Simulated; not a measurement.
Crystal: BiO.

```xyz
2
Lattice="1.9999 1.1546 3.1223 -1.9999 1.1546 3.1223 0.0000 -2.3093 3.1223" Properties=species:S:1:pos:R:3 pbc="T T T"
Bi    0.0000    0.0000    0.0681
O     0.0000    0.0000    2.5078
```

The cell comes from a database or a generator and needn't be the stable form of this composition.

```yaml
Program: an electronic-structure code
Task: relaxation of cell and atoms
Functional: revPBE
Potentials_or_basis: built-in PAW
Cutoff: "420 eV (not typed: the program's choice for these potentials)"
k_mesh: 8 × 8 × 8
Occupations: fermi-dirac, width 0.05 eV
Spin: no spin polarisation
```

At the start: volume 21.63 Å³/atom.

Question: How do energy, volume and symmetry change on relaxing?

Answer: It ends after 10 steps and the volume is 22.21 Å³/atom (+2.7 %); space group R3m (No. 160, to 0.05 Å).

The path:
```
step  energy change (eV)  largest force (eV/Å)  volume (Å³)
   1              0.0000                0.0036        43.26
   2             -0.0002                0.0187        45.09
   3             -0.0045                0.0115        44.36
   4             -0.0046                0.0057        44.35
   5             -0.0047                0.0015        44.36
   6             -0.0068                0.0014        44.36
   7             -0.0067                0.0028        44.42
   8             -0.0069                0.0027        44.42
   9             -0.0069                0.0004        44.43
  10             -0.0069                0.0004        44.43
```

Final structure:
```cif
data_structure
_symmetry_space_group_name_H-M 'P 1'
_symmetry_Int_Tables_number 1
_cell_length_a 3.9396
_cell_length_b 3.9396
_cell_length_c 3.9396
_cell_angle_alpha 61.225
_cell_angle_beta 61.225
_cell_angle_gamma 61.225
_cell_volume 44.43
loop_
_atom_site_label
_atom_site_type_symbol
_atom_site_fract_x
_atom_site_fract_y
_atom_site_fract_z
_atom_site_occupancy
Bi1 Bi 0.00939 0.00939 0.00939 1
O1 O 0.26561 0.26561 0.26561 1
```

Caveat: the plane-wave basis is chosen anew once the cell has moved, so the energies of steps on either side of that aren't comparable; an odd number of electrons without spin polarisation forces a metal; a magnetic or distorted state may lie lower; the PAW data sets come from PBE, with cores solved anew for the run's functional, which leaves a small shift of forces and pressure.

The revPBE cell relaxation behind this (2 atoms in its input) took 21 s of wall time on 2 threads of Arm Neoverse V2, with a peak memory of 0.36 GiB. Launch command: `dft run input.yaml --threads 2 --pin off --max-ram 5632MiB --backend cpu --events-out ev --progress --plain --runs-dir out`. The host was shared, and the program was a development build.
